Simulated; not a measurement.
Relaxing AlP

All numbers below come from an electronic-structure code, DFT PBE, scalar-relativistic, plane waves, PAW. Settings: 420 eV cutoff, 8×8×6 k-mesh, Gaussian smearing of 0.02 eV, no spin polarisation.

What was changed: biaxial strain in the a-b plane, c and atoms relaxed: -2.0 %.

Command:

```bash
dft run input.yaml --threads 1 --pin off --max-ram 2560MiB --backend cpu --events-out ev --progress --plain --runs-dir out
```

Input:

```yaml
crystal:
  lattice:
    - [2.6985965416, 2.6985965416, 0.0]
    - [-2.6985965416, 2.6985965416, 0.0]
    - [0.0, 0.0, 5.5734279595]
  atoms:
    - { symbol: Al, position: [0.0, 0.0, 0.0] }
    - { symbol: Al, position: [0.5, 0.5, 0.5] }
    - { symbol: P, position: [0.5, 0.0, 0.25] }
    - { symbol: P, position: [0.0, 0.5, 0.75] }
basis:
  ecutwfc: 420
kpoints:
  mp_grid: { grid: [8, 8, 6] }
hamiltonian:
  xc: pbe
scf:
  occupations: { method: gaussian, width: 0.02 }
output:
  forces: true
  stress: true
  eigenvalues: true
relax:
  adjacent_minimum: "off"
  f_tol: 0.008
  max_steps: 40
  cell: { stress_tol: 0.015, fix: [a, b, gamma] }
```

F is the free energy. Steps run on the plane waves of an earlier cell, but the last one, and at times one on the way, on a freshly chosen basis, so a repeated geometry can differ a little in energy. The held parts of the cell keep their stress, so P needn't end at zero.

Steps:

```json
{"step": "1", "F − F(1) (eV)": "0.0000", "largest force component (eV/Å)": "0.000", "V (Å³/atom)": "20.294", "P (GPa)": "2.48"}
{"step": "2", "F − F(1) (eV)": "-0.0017", "largest force component (eV/Å)": "0.000", "V (Å³/atom)": "20.416", "P (GPa)": "1.91"}
{"step": "3", "F − F(1) (eV)": "-0.0017", "largest force component (eV/Å)": "0.000", "V (Å³/atom)": "20.437", "P (GPa)": "1.81"}
{"step": "4", "F − F(1) (eV)": "-0.0018", "largest force component (eV/Å)": "0.000", "V (Å³/atom)": "20.437", "P (GPa)": "1.82"}
```

Relaxed structure:

```cif
data_structure
_symmetry_space_group_name_H-M 'P 1'
_symmetry_Int_Tables_number 1
_cell_length_a 3.8164
_cell_length_b 3.8164
_cell_length_c 5.6127
_cell_angle_alpha 90.000
_cell_angle_beta 90.000
_cell_angle_gamma 90.000
_cell_volume 81.75
loop_
_atom_site_label
_atom_site_type_symbol
_atom_site_fract_x
_atom_site_fract_y
_atom_site_fract_z
_atom_site_occupancy
Al1 Al 0.00000 0.00000 0.00000 1
Al2 Al 0.50000 0.50000 0.50000 1
P1 P 0.50000 0.00000 0.25000 1
P2 P 0.00000 0.50000 0.75000 1
```

The structure is tetragonal, space group I-4m2 (No. 119). Conventional cell: a = 3.816 Å, b = 3.816 Å, c = 5.613 Å, α = 90.00°, β = 90.00°, γ = 90.00°. Al (site symmetry -4m2) is surrounded by 4 P at 2.37 Å. P (site symmetry -4m2) has 4 Al at 2.37 Å as nearest neighbours.

The run converged. The run took 15 s on 1 thread of Intel(R) Xeon(R) Platinum 8559C (Emerald Rapids), with other jobs on the host, peak memory 0.45 GiB.